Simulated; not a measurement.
Space group P6_3/mmc (No. 194). a = 2.753 Å, b = 2.753 Å, c = 4.351 Å, α = 90.00°, β = 90.00°, γ = 120.00°
```csv
atom,site,symmetry,x,y,z
Os,2c,-6m2,0.3333,0.6667,0.2500
```

Equation of state of this Os structure (not necessarily the ground state), with shape and atoms relaxed at each volume where symmetry leaves them free. It has no gap at any of these volumes. Level of theory: DFT PBE, scalar-relativistic, plane waves, PAW.

Plane waves to 420 eV, a k mesh through Γ of 18×18×10 on the computed 2-atom cell and Gaussian smearing (0.10 eV); no spin polarisation.

```tsv
V (Å³/atom)	E − E(largest V) (meV/atom)	P (GPa)
12.563	178.10	68.76
12.992	24.39	46.89
13.420	-75.60	28.49
13.848	-130.39	13.01
14.277	-147.19	0.00
14.705	-132.06	-10.93
15.133	-90.13	-20.09
15.704	0.00	-30.01
```

**Question.** Fit a third-order Birch–Murnaghan equation to E(V).

**Answer.** V0 = 14.28 Å³/atom, B0 = 397 GPa, B0' = 4.8.

Spin-orbit coupling is left out, which matters for the bands of heavy elements.

Timing: 5 of the runs behind this (inputs of 2 atoms) took 17 to 20 s of wall time each (median 19 s), on one thread of Arm Neoverse V2 or Intel Xeon Platinum 8488C (Sapphire Rapids). The hosts were shared with other jobs. The program was a development build.
